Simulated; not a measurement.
# B2Ru (Pmmn): relaxation of cell and atoms with r2SCAN

Aim: the relaxation of cell and atoms of B2Ru with r2SCAN.

Program: an electronic-structure code. These are calculated values, not measurements. Logs are shortened: lines on timing, memory, paths and dates and some standing lists are left out, and cuts for length are marked.

## 1. The structure

It takes space group Pmmn (No. 59, orthorhombic). The conventional cell has a = 2.865 Å, b = 4.645 Å, c = 4.045 Å, α = 90.00°, β = 90.00°, γ = 90.00°. Ru (site symmetry mm2) has 8 B at 2.16 to 2.25 Å as nearest neighbours. Around B (site symmetry m) lie 3 B at 1.77 to 1.90 Å.

## 2. Relaxation of cell and atoms, r2SCAN

Input file input.yaml:

```yaml
crystal:
  lattice:
    - [2.865, 0.0, 0.0]
    - [0.0, 4.645, 0.0]
    - [0.0, 0.0, 4.045]
  atoms:
    - { symbol: Ru, position: [0.5, 0.5, 0.1508] }
    - { symbol: Ru, position: [0.0, 0.0, 0.8492] }
    - { symbol: B, position: [0.5, 0.691, 0.639] }
    - { symbol: B, position: [0.5, 0.309, 0.639] }
    - { symbol: B, position: [0.0, 0.191, 0.361] }
    - { symbol: B, position: [0.0, 0.809, 0.361] }
hamiltonian:
  xc: r2scan
  pseudopotentials: { kind: paw }
kpoints:
  mp_grid: { grid: [9, 6, 7] }
scf:
  occupations: { method: fermi_dirac, width: 0.05 }
output:
  forces: true
  stress: true
  eigenvalues: true
relax:
  f_tol: 0.01
  max_steps: 40
  cell: { stress_tol: 0.05 }
```

Potentials or basis: built-in PAW.

The run is started by

```bash
dft run input.yaml --threads 2 --pin off --max-ram 5632MiB --backend cpu --events-out ev --progress --plain --runs-dir out
```

Output:

```text
Warning: RAYON_NUM_THREADS=2 ignored (pool sized by the plan → 2); use --threads N
Engine: dft, aarch64-unknown-linux-gnu
Pseudopotentials: kind: paw
Pseudopotential: Ru, paw, valence charge 16, recommended cutoff 500 eV (meta_gga), Ru.paw
Pseudopotential: B, paw, valence charge 3, recommended cutoff 500 eV (meta_gga), B.paw
Functional definition: r2SCAN
  parameter k0 = 0.174
  parameter k1 = 0.065
  parameter a1 = 4.9479
  exchange = r2scan_x(k0 = k0, k1 = k1, a1 = a1)
  correlation = r2scan_c
Crystal: 6 atoms, lattice volume = 53.831 Å³
Basis set: ecut = 500 eV, 1365 PW (Γ), exchange–correlation on 96×144×120 points (64 copies of the dense FFT grid, shifted against one another)
Bands: 28, of which v1, the nominal top of the filled ones, is band 22 counted from 1 (21 counted from 0)
Symmetry: 8 space group operations
Space group: Pmmn (ITA 59), of the structure as read, at distance tolerance 3.8e-5 Å
k-points: 80 of 378
Non-local potential: Ru, projectors of the file, l = 0: 3, l = 1: 2, l = 2: 2, l = 3: 1
Non-local potential: B, projectors of the file, l = 0: 2, l = 1: 2, l = 2: 1
PAW form: soft (Blöchl's): semilocal exchange-correlation on the pseudo side does not see the compensation charge
PAW frozen core: Ru, regenerated for the run's functional (the file was generated under x = pbe(κ = 0.804, μ = 0.2195149727645171), c = pbe(β = 0.06672455060314922))
PAW frozen core: B, regenerated for the run's functional (the file was generated under x = pbe(κ = 0.804, μ = 0.2195149727645171), c = pbe(β = 0.06672455060314922))
PAW one-centre angular grid: Ru, 590 points (default); XC on 160 Gauss nodes
PAW one-centre angular grid: B, 302 points (default); XC on 160 Gauss nodes
Initial density: superposition of atomic densities (neutral atoms: chi_scale 0, normalization atom), corrected by the library's trained network
Initial wavefunctions: pseudopotential atomic-orbital guess
Functional: x = r2scan, c = r2scan; τ floored in thin density (d = 2e-4 eV/Å³)
SCF iter   1: F=—  HF=-12409.359314 eV  |F-HF|=—  |Δ(HF+E_count)|=         —  Δρ=1.18e-2  dr2=6.20e-2  dr2_τ=4.24e-1  ethr=1.77e-3  ⟨swp⟩=6.1  Hψ=9910  notcnv=0
preconditioner: auto → Kerker (q_TF=auto, 2.638 Å⁻¹)  [metal: Δε(μ)=0.070 eV  Ē_g=8.795 eV  σ=0.050 eV  W_gap=0.34  n_scr=14 (ndim 8)  ℏωp=26.8 eV  f_vac=0.000  D(μ)=1.24/eV (n_scr^D=4)]
SCF iter   2: F=—  HF=-12409.475272 eV  |F-HF|=—  |Δ(HF+E_count)|=   1.16e-1  Δρ=6.72e-3  dr2=1.07e-2  dr2_τ=1.44e-3  ethr=1.41e-4  ⟨swp⟩=2.0  Hψ=4439  notcnv=0  defer=41
SCF iter   3: F=—  HF=-12409.476440 eV  |F-HF|=—  |Δ(HF+E_count)|=   1.17e-3  Δρ=2.08e-3  dr2=1.53e-3  dr2_τ=1.88e-4  ethr=2.44e-5  ⟨swp⟩=2.2  Hψ=3959  notcnv=0  defer=41
SCF iter   4: F=—  HF=-12409.476594 eV  |F-HF|=—  |Δ(HF+E_count)|=   1.55e-4  Δρ=4.00e-4  dr2=6.79e-5  dr2_τ=3.28e-6  ethr=3.48e-6  ⟨swp⟩=2.7  Hψ=3540  notcnv=0  defer=41
SCF iter   5: F=—  HF=-12409.476619 eV  |F-HF|=—  |Δ(HF+E_count)|=   2.52e-5  Δρ=1.01e-4  dr2=6.30e-6  dr2_τ=2.11e-7  ethr=1.54e-7  ⟨swp⟩=2.4  Hψ=3273  notcnv=0  defer=41
SCF iter   6: F=—  HF=-12409.476622 eV  |F-HF|=—  |Δ(HF+E_count)|=   2.50e-6  Δρ=2.40e-5  dr2=2.29e-7  dr2_τ=3.75e-8  ethr=1.43e-8  ⟨swp⟩=2.0  Hψ=3286  notcnv=0  defer=41
SCF iter   7: F=-12409.476622 eV  HF=-12409.476622 eV  |F-HF|=7.33e-9  |Δ(HF+E_count)|=   9.57e-8  Δρ=7.12e-6  dr2=2.43e-8  dr2_τ=1.75e-9  ethr=2.27e-10  ⟨swp⟩=7.3  Hψ=9353  notcnv=0
SCF 1 converged in 7 iterations: F = -12409.476622 eV  dr2 = 2.43e-8
relax step   1: F+E_penalty+E_count = -12409.47662193 eV  Δ(F+E_penalty+E_count) = +0.000e0 eV  max|allowed force component| = 4.797e-1 eV/Å  Δτ_max = 0.0000 Å  P = -0.977 GPa  Ω = 53.831 Å³  (7 SCF iters, dr2 threshold 1.00e-7 eV, accepted)
Crystal: 6 atoms, lattice volume = 53.776 Å³
Initial density: handed on by an earlier stage of this run
Initial wavefunctions: those handed on with the density
iter 1 solved again at ethr=6.19e-6 eV; its pass at ethr=3.10e-3 eV (dr2=2.73e-3 eV) is discarded
SCF iter   1: F=—  HF=-12409.480054 eV  |F-HF|=—  |Δ(HF+E_count)|=         —  Δρ=2.52e-3  dr2=2.53e-3  dr2_τ=3.28e-2  ethr=6.19e-6  ⟨swp⟩=2.1  Hψ=9710  notcnv=0
preconditioner: auto → Kerker (q_TF=auto, 2.639 Å⁻¹)  [metal: Δε(μ)=0.077 eV  Ē_g=8.824 eV  σ=0.050 eV  W_gap=0.37  n_scr=14 (ndim 8)  ℏωp=26.8 eV  f_vac=0.000  D(μ)=1.30/eV (n_scr^D=8)]
SCF iter   2: F=—  HF=-12409.493403 eV  |F-HF|=—  |Δ(HF+E_count)|=   1.33e-2  Δρ=1.61e-3  dr2=9.61e-4  dr2_τ=2.16e-5  ethr=5.75e-6  ⟨swp⟩=2.0  Hψ=3997  notcnv=0
SCF iter   3: F=—  HF=-12409.493230 eV  |F-HF|=—  |Δ(HF+E_count)|=   1.73e-4  Δρ=3.10e-4  dr2=3.84e-5  dr2_τ=6.80e-6  ethr=2.18e-6  ⟨swp⟩=2.0  Hψ=3142  notcnv=0
SCF iter   4: F=—  HF=-12409.493226 eV  |F-HF|=—  |Δ(HF+E_count)|=   3.94e-6  Δρ=1.82e-4  dr2=1.03e-5  dr2_τ=4.19e-7  ethr=8.74e-8  ⟨swp⟩=2.4  Hψ=3803  notcnv=0
SCF iter   5: F=—  HF=-12409.493226 eV  |F-HF|=—  |Δ(HF+E_count)|=   3.29e-7  Δρ=4.20e-5  dr2=1.34e-6  dr2_τ=7.03e-8  ethr=2.34e-8  ⟨swp⟩=2.2  Hψ=4044  notcnv=0
SCF iter   6: F=-12409.493226 eV  HF=-12409.493226 eV  |F-HF|=9.30e-8  |Δ(HF+E_count)|=   1.53e-7  Δρ=3.25e-5  dr2=4.03e-7  dr2_τ=4.67e-8  ethr=1.36e-9  ⟨swp⟩=5.1  Hψ=8613  notcnv=0
[... 52 lines left out ...]
relax step   7: F+E_penalty+E_count = -12409.50215786 eV  Δ(F+E_penalty+E_count) = +2.748e-7 eV  max|allowed force component| = 5.313e-4 eV/Å  Δτ_max = 0.0000 Å  P = -0.002 GPa  Ω = 53.769 Å³  energy of the carried Pulay correction = -9.765e-7 eV  (4 SCF iters, dr2 threshold 6.35e-9 eV, accepted)
iter 1 solved again at ethr=1.74e-7 eV; its pass at ethr=3.10e-3 eV (dr2=7.66e-5 eV) is discarded
SCF iter   1: F=—  HF=-12409.502155 eV  |F-HF|=—  |Δ(HF+E_count)|=         —  Δρ=4.45e-5  dr2=1.94e-8  dr2_τ=1.47e-10  ethr=1.74e-7  ⟨swp⟩=4.1  Hψ=16005  notcnv=0
eigensolver tolerance schedule: the retry pair's looser diagonalisation over-reported the residual by 3942.46 of it (diagonalisation noise at 0.28 of the residual, at the tolerance the schedule requests for it); recorded, not acted on — ethr = c·dr2/N_el stays at c = 1.0e-1
SCF iter   2: F=—  HF=-12409.502159 eV  |F-HF|=—  |Δ(HF+E_count)|=   4.43e-6  Δρ=2.25e-5  dr2=4.88e-9  dr2_τ=4.89e-8  ethr=4.41e-11  ⟨swp⟩=2.9  Hψ=4746  notcnv=0
SCF iter   3: F=—  HF=-12409.502161 eV  |F-HF|=—  |Δ(HF+E_count)|=   1.83e-6  Δρ=7.62e-7  dr2=1.68e-10  dr2_τ=1.10e-10  ethr=1.11e-11  ⟨swp⟩=2.0  Hψ=3351  notcnv=0
SCF iter   4: F=-12409.502161 eV  HF=-12409.502161 eV  |F-HF|=7.28e-12  |Δ(HF+E_count)|=   1.09e-9  Δρ=2.12e-7  dr2=2.52e-11  dr2_τ=4.20e-12  ethr=1.00e-12  ⟨swp⟩=5.7  Hψ=9032  notcnv=0
SCF 8 converged in 4 iterations: F = -12409.502161 eV  dr2 = 2.52e-11
relax step   8: F+E_penalty+E_count = -12409.50216112 eV  Δ(F+E_penalty+E_count) = -3.260e-6 eV  max|allowed force component| = 5.241e-4 eV/Å  Δτ_max = 0.0000 Å  P = -0.002 GPa  Ω = 53.769 Å³  stress off target by 5.71e-3 GPa  SCF on the basis re-selected at this cell (its energy is not comparable with the rows above)  (4 SCF iters)
basis re-selected at this cell: Δ(F+E_penalty+E_count) = -3.260e-6 eV, ΔP = +0.000 GPa vs the last step (what re-selecting the basis moved, of the pressure what is left beyond the Pulay correction that the steps carried, after the strain that the cell walked since its last selection, with what the two solves' SCF thresholds leave and, on support functions, any second-order correction that the steps lacked; it is no measure of the basis error at this ecutwfc). This SCF's stress stands 5.71e-3 GPa from its target on what of the cell is left free (relax.cell.stress_tol is 5.00e-2 GPa) and its largest allowed force component is 5.24e-4 eV/Å (relax.f_tol is 1.00e-2 eV/Å): within both
SCF converged after 4 iterations
Free energy (F): -12409.502161 eV
Harris-Foulkes:  -12409.502161 eV  (|F-HF|=7.28e-12)
Internal energy: -12409.491374 eV  (E = F + TS)
E sigma→0 (E₀):  -12409.496768 eV
Entropy (-TS):   -0.010787 eV (-1.798 meV/atom)
Fermi energy:    17.703886 eV
--- Per-component energies (eV) ---
  E_band       = -225.586042
  E_kinetic    = 1223.527000
  E_local      = -3399.738834  (includes V_loc(G=0)·N_el)
  E_nonlocal   = 729.211898
  E_hartree    = 1172.206790
  E_xc         = -495.703622
  E_vxc        = -701.395779  (∫ρ·V_xc dr)
  E_paw        = -7277.522962  (= ΣΔE_a)
  E_vpaw       = -467.124377  (= ΣTr[D̂ρ^β])
  E_aug_tail   = 0.000163  (compensation charges beyond the density's cutoff)
  E_vtau       = 45.520291  (kinetic-family band-sum trace: ∫τ·v_τ [+ j·A + Jᵃ·Aᵃ] dr)
  E_ewald      = -4360.776129
  E_core_change = -0.695679  (= ΣΔE_core)
  E_smearing   = -0.010787  (= −TS)
  E_closure    = -0.000000  (closes the sum)
  Σ components = -12409.502161   (vs F -12409.502161, Δ=0.00e0)
--- Forces (eV/Å), atoms counted from 1 ---
  atom   1  Ru     0.00000000     0.00000000    -0.00018346
  atom   2  Ru     0.00000000     0.00000000     0.00018346
  atom   3  B      0.00000000     0.00021843     0.00052413
  atom   4  B      0.00000000    -0.00021843     0.00052413
  atom   5  B      0.00000000     0.00021843    -0.00052413
  atom   6  B      0.00000000    -0.00021843    -0.00052413
  max |Σ_I F_I| component: 0.00e0 eV/Å
--- Stress (GPa, compression-positive) ---
       -0.000233       0.000000       0.000000
        0.000000      -0.000719       0.000000
        0.000000       0.000000      -0.005713
  P = ⅓ Tr σ = -0.0022 GPa (-0.022 kbar)
--- Band table (eV; the first three rows and the last of 80) ---
  k-point 0: bands = ["-58.1074", "-58.0742", "-27.5873", "-27.5445", "-27.4030", "-27.1568", "-27.1040", "-27.0359", "2.8536", "7.2806", "8.0924", "10.5569", "11.0764", "12.2162", "13.0638", "13.5124", "13.5512", "14.1928", "14.5485", "15.3645", "15.7465", "16.4104", "17.7446", "19.5884", "22.0038", "22.0669", "22.2181", "22.9374"]
  k-point 1: bands = ["-58.1073", "-58.0743", "-27.5871", "-27.5483", "-27.4015", "-27.1585", "-27.1032", "-27.0364", "3.0284", "7.4556", "7.9408", "10.2501", "11.1289", "12.6271", "13.0664", "13.1963", "13.6247", "13.8960", "14.3648", "15.5110", "15.7843", "16.2339", "18.2004", "19.2806", "21.7542", "22.0725", "22.1873", "22.4746"]
  k-point 2: bands = ["-58.1069", "-58.0745", "-27.5860", "-27.5575", "-27.3979", "-27.1624", "-27.1016", "-27.0376", "3.4916", "7.6567", "7.7501", "9.6889", "11.1971", "12.7881", "13.0717", "13.4211", "13.6326", "13.8222", "13.9470", "15.5399", "15.7351", "15.7699", "18.2122", "19.3143", "20.3120", "22.1273", "22.3446", "23.3921"]
  k-point 79: bands = ["-58.0624", "-58.0624", "-27.5412", "-27.5412", "-27.4265", "-27.4265", "-27.2073", "-27.2073", "7.3828", "7.3828", "8.4964", "8.4964", "10.8183", "10.8183", "13.1962", "13.1962", "13.8121", "13.8121", "14.7865", "14.7865", "14.9984", "14.9984", "18.4135", "18.4135", "19.2537", "19.2537", "23.8768", "23.8768"]
--- Relaxed structure (6 steps of the walk, 6 accepted, 2 SCFs on fresh bases) ---
  F+E_penalty+E_count = -12409.50216112 eV   max|allowed force component| = 5.241e-4 eV/Å   (the final SCF, on the basis selected at the relaxed cell)
  cell:  # Å, volume = 53.7689 Å³
    - [2.867636043212134, 0.0, 0.0]
    - [0.0, 4.642167915195813, 0.0]
    - [0.0, 0.0, 4.039117857397353]
  atoms:
    - { symbol: Ru, position: [0.5, 0.49999999999999994, 0.15335482905165296] }
    - { symbol: Ru, position: [2.2407561889322116e-35, -1.5591241547953214e-20, 0.8466451709483469] }
    - { symbol: B, position: [0.5, 0.6957258631692628, 0.6374498002794173] }
    - { symbol: B, position: [0.5, 0.3042741368307371, 0.6374498002794173] }
    - { symbol: B, position: [-1.1203780944661055e-35, 0.1957258631692629, 0.36255019972058256] }
    - { symbol: B, position: [-1.1203780944661054e-35, 0.804274136830737, 0.36255019972058256] }
```

Run time: 52 s. Hardware: 2 threads of Arm Neoverse V2, shared host; peak memory 0.54 GiB.

Results:

- Free energy: -12409.5022 eV
- Relaxed volume: 8.96 Å³/atom
- Relaxed cell: a = 2.868 Å, b = 4.642 Å, c = 4.039 Å, α = 90.00°, β = 90.00°, γ = 90.00°
- Space group after relaxing (to 0.05 Å): Pmmn (No. 59)
- Energy gained by relaxing: 4.3 meV/atom
- Ionic steps: 8
- Pressure after relaxing: 0.0 GPa
- Band gap on the k mesh: none (metal or under the smearing width)

The path:
```csv
step,energy change (eV),largest force (eV/Å),volume (Å³)
1,0.0000,0.4797,53.83
2,-0.0166,0.2930,53.78
3,-0.0250,0.0239,53.71
4,-0.0254,0.0231,53.81
5,-0.0256,0.0016,53.77
6,-0.0255,0.0017,53.77
7,-0.0255,0.0006,53.77
8,-0.0255,0.0006,53.77
```

Final structure:
```
Ru B
1.0
     2.86764    0.00000    0.00000
     0.00000    4.64217    0.00000
     0.00000    0.00000    4.03912
Ru B
2 4
Cartesian
  1.4338 2.3211 0.6194
  0.0000 0.0000 3.4197
  1.4338 3.2297 2.5747
  1.4338 1.4125 2.5747
  0.0000 0.9086 1.4644
  0.0000 3.7336 1.4644
```

Levels at points of the mesh, in eV from the Fermi level:
| k point | band 18 | band 19 | band 20 | band 21 | band 22 | band 23 | band 24 | band 25 | band 26 | band 27 |
| --- | --- | --- | --- | --- | --- | --- | --- | --- | --- | --- |
| (0.00, 0.00, 0.00) | -3.51 | -3.16 | -2.34 | -1.96 | -1.29 | 0.04 | 1.88 | 4.30 | 4.36 | 4.51 |
| (0.00, -0.50, 0.00) | -3.64 | -3.05 | -3.05 | -2.43 | -2.43 | 2.41 | 2.41 | 2.72 | 2.72 | 5.01 |

Caveat: the plane-wave basis is chosen anew once the cell has moved, so the energies of steps on either side of that aren't comparable; the PAW data sets come from PBE, with cores solved anew for the run's functional, which leaves a small shift of forces and pressure.
